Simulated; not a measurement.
Two states of CrF₃

```xyz
8
Lattice="2.3313 1.3460 4.4219 -2.3313 1.3460 4.4219 0.0000 -2.6919 4.4219" Properties=species:S:1:pos:R:3 pbc="T T T"
Cr    0.0000    0.0000    0.0000
Cr    0.0000    0.0000    6.6328
F     0.7414    1.3460    7.7383
F    -1.5363   -0.0310    7.7383
F     0.7950   -1.3150    7.7383
F    -0.7414   -1.3460    5.5274
F     1.5363    0.0310    5.5274
F    -0.7950    1.3150    5.5274
```

The numbers come from plane-wave PAW DFT: r2SCAN, with U_eff = 2.16 eV on Cr d (all-electron-ortho-atomic projectors), 500 eV, 5×5×5 Γ-centred k points, fermi-dirac occupations (width 0.1 eV). Nothing was relaxed. The cell carries a charge of -2 e on a uniform background.

State A: Cr1 up, Cr2 up (collinear spin). State B: Cr1 up, Cr2 down (collinear spin).

**Question.** Which state is lower, and how do they differ?

**Answer.** State A is lower by 2.4 meV an atom at zero smearing.

```csv
state,free energy (meV/atom),largest moment in a small sphere (μB),net moment (μB/cell),gap on mesh (eV),pressure (GPa),largest force (eV/Å)
A,0.0,3.05,8.00,0.75,n/a,2.50
B,2.5,2.99,0.00,1.69,n/a,2.58
```

Origin: a database entry at a rescaled volume. Caveats: the state breaks the symmetry of the cell; an odd or shifted mesh can miss the band edges, so this level's true gap may be smaller; atoms or cell far from equilibrium; charged cell with a uniform background.

Of two timed runs behind this (inputs of 8 atoms), the shorter took 2 min of wall time and the longer 2.2 min, on one thread (processor not recorded). The program was a development build.
